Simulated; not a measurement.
**Ti3Zn2O8: ¹⁷O NMR of the central transition**

Cell: a Materials Project structure (computed, not necessarily an observed phase), taken as it stands.

Space group R-3m:H (No. 166); a = 6.0133, c = 14.3853 Å, γ = 120.00°.

| site | Wyckoff | site symmetry | x | y | z |
| --- | --- | --- | --- | --- | --- |
| Ti | 9d | .2/m | 0.3333 | 0.1667 | 0.1667 |
| Zn | 6c | 3m | 0.0000 | 0.0000 | 0.6156 |
| O6 | 18h | .m | 0.8217 | 0.1783 | 0.4308 |
| O9 | 6c | 3m | 0.0000 | 0.0000 | 0.2432 |

One atom of each set is listed; the run and its k-mesh use a cell of 13 atoms with edges of 5.92, 5.92, 5.92 Å.

Method: Kohn–Sham DFT, r2SCAN, plane waves and PAW, scalar-relativistic, 500 eV cutoff, Γ-centred 5×5×5 k-points, Fermi–Dirac smearing 0.02 eV.

¹⁷O has I = 5/2 and Q = -25.58 mb (Pyykkö 2018); at 14.1 T its Larmor frequency is ν₀ = 81.4 MHz. Only the quadrupole interaction is simulated: positions count from each site's isotropic chemical shift, and J coupling is left out, as are shift anisotropy and dipolar coupling, which fast spinning averages.

Q: Give C_Q, η, the quadrupolar product P_Q = |C_Q|(1 + η²/3)^½, the second-order isotropic shift and the breadth of the pattern (fast magic-angle spinning) for each O site.

A: 

```csv
site,first shell,C_Q (MHz),η,P_Q (MHz),δ_QIS (ppm),breadth (kHz)
O6,"2 Ti at 1.95 Å, 1 Zn at 1.97 Å; also 1 Zn at 3.24 Å",-2.90,0.93,3.28,-9.76,1.76
O9,"1 Zn at 2.03 Å, 3 Ti at 2.06 Å",-1.63,0.00,1.63,-2.41,0.420
```

δ_QIS = −(ν_Q²/30ν₀²)[I(I+1) − 3/4](1 + η²/3) × 10⁶ ppm with ν_Q = 3|C_Q|/[2I(2I−1)]; it falls as 1/B₀² in ppm, and the breadth as 1/B₀ in kHz.

An axis of threefold or higher order runs through O9, so V_zz lies along it and η is zero.

At this cell the r2SCAN pressure is -6 GPa, so with r2SCAN the cell would shrink if it were relaxed. The entry's cell may itself be off.

Timing: the run behind this (13 atoms in its input) took 46 s on one thread of Arm Neoverse V1. The command was `dft run input.yaml --threads 1 --pin off --max-ram 2560MiB --backend cpu --events-out ev --progress --plain --runs-dir out`. The host was shared, and the program was a development build.
